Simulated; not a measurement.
## Comparing structures of Ba2N

Computed with an electronic-structure code, DFT PBE, scalar-relativistic, plane waves, PAW. All cells share a 420 eV cutoff and Γ-centred k meshes spaced at most 0.3 Å⁻¹ (0.19 for metals, 2π included).

These are static lattice energies at zero pressure. Only the structures computed here compete, so a lower one can exist. For metals, differences of a few meV/atom aren't resolved.  Against the elements the lowest lies at -0.44 eV/atom.

5 of the 5 relaxed structures, chosen for unlike contacts. Contacts of a pair count up to 1.25 times its shortest distance.

| cell | type or group | contacts | shortest Ba–N (Å) | V (Å³/atom) | gap on mesh (eV) | ΔE (meV/atom) |
| --- | --- | --- | --- | --- | --- | --- |
| A | anti-fluorite | Ba: 6 Ba + 4 N; N: 8 Ba | 2.97 | 26.89 | 0.00 | 384 |
| B | anti-cadmium chloride | Ba: 9 Ba + 3 N; N: 6 Ba | 2.76 | 35.47 | 0.00 | 0 |
| C | Pccm | Ba: 10 Ba + 2 N; N: 4 Ba | 2.55 | 38.67 | 0.00 | 62 |
| D | I4/mmm | Ba: 5 Ba + 4 N; N: 8 Ba | 2.90 | 31.01 | 0.00 | 308 |
| E | anti-anatase | Ba: 10 Ba + 3 N; N: 6 Ba | 2.57 | 34.51 | 0.00 | 105 |

Q: With H = E + PV at fixed volumes, which structure takes over first under pressure?

A: Enthalpies over B in meV/atom, with 1 GPa Å³ = 6.24 meV:

| P (GPa) | C | E | D | A |
| --- | --- | --- | --- | --- |
| 0 | 62 | 105 | 308 | 384 |
| 4 | 142 | 81 | 197 | 170 |
| 12 | 301 | 33 | -26 | -258 |

A (anti-fluorite) crosses zero first, at 384 / (6.24 × 8.58) = 7.2 GPa. This holds only while the pressure stays small beside the bulk moduli; compression, and phases that weren't computed, would shift it.

Time and hardware: 10 of the runs behind this needed 3.5 s to 5.2 min of wall time each (median 83 s), on one thread of Intel Xeon Platinum 8488C (Sapphire Rapids) or Intel Xeon at 2.7 GHz (where recorded). Among them: PBE relaxation (2 atoms), 25 s; PBE cell relaxation (7 runs), 27 s to 5.2 min each. Each time covers all that its run computed. Some hosts were shared, so the times are rough. The program was a development build.
